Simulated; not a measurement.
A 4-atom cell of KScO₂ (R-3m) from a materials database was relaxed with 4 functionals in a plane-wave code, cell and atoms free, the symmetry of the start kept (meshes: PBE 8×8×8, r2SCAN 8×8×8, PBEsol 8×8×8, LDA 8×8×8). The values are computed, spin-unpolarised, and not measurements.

The PBEsol result:
```
CELL_PARAMETERS angstrom
1.59960 0.92353 6.05678
-1.59960 0.92353 6.05678
0.00000 -1.84706 6.05678
ATOMIC_POSITIONS crystal
K 0.00000 0.00000 0.00000
Sc 0.50000 0.50000 0.50000
O 0.77378 0.77378 0.77378
O 0.22622 0.22622 0.22622
```

It is trigonal, R-3m (No. 166); conventional cell a = 3.199 Å, c = 18.170 Å, 13.42 Å³ an atom. K is surrounded by 6 O at 2.68 Å; Sc is surrounded by 6 O at 2.14 Å; O is surrounded by 3 Sc at 2.14 Å and 3 K at 2.68 Å.

Question: Order the functionals by the relaxed volume, smallest first.
A. PBE
B. LDA
C. PBEsol
D. r2SCAN

Answer: B (12.91 Å³/atom), C (13.42 Å³/atom), D (13.65 Å³/atom), A (13.99 Å³/atom).

Question: How does the cell change with PBE?

Answer: a = 3.242 Å, c = 18.447 Å; the volume differs by +4.2 % from PBEsol's. K has 6 O at 2.73 Å; Sc has 6 O at 2.17 Å; O has 3 Sc at 2.17 Å and 3 K at 2.73 Å.

Question: How does the cell change with LDA?

Answer: a = 3.161 Å, c = 17.904 Å; the volume differs by -3.8 % from PBEsol's. K has 6 O at 2.64 Å; Sc has 6 O at 2.12 Å; O has 3 Sc at 2.12 Å and 3 K at 2.64 Å.

Question: Held at the r2SCAN cell, what mean stress do LDA and PBE find, and does its sign point to their own minimum?

Answer: Yes. LDA -6.28 GPa, and its relaxed volume is -5.4 % from r2SCAN's; PBE +2.85 GPa, and its relaxed volume is +2.5 % from r2SCAN's. Compression counts positive, so a positive stress asks for a larger cell.

Wall times with 4 atoms in the input: LDA single point, 4.6 s; PBE band structure, 5.9 s; PBE relaxation, 14 s; PBEsol relaxation, 15 s; LDA relaxation, 17 s; r2SCAN relaxation, 23 s. They ran on 2 threads of Arm Neoverse V1. Launch command: `dft run input.yaml --threads 2 --pin off --max-ram 2211MiB --backend cpu --events-out ev --progress --plain --runs-dir out`. Each time covers all that its run computed. The hosts were shared with other jobs. The program was a development build.
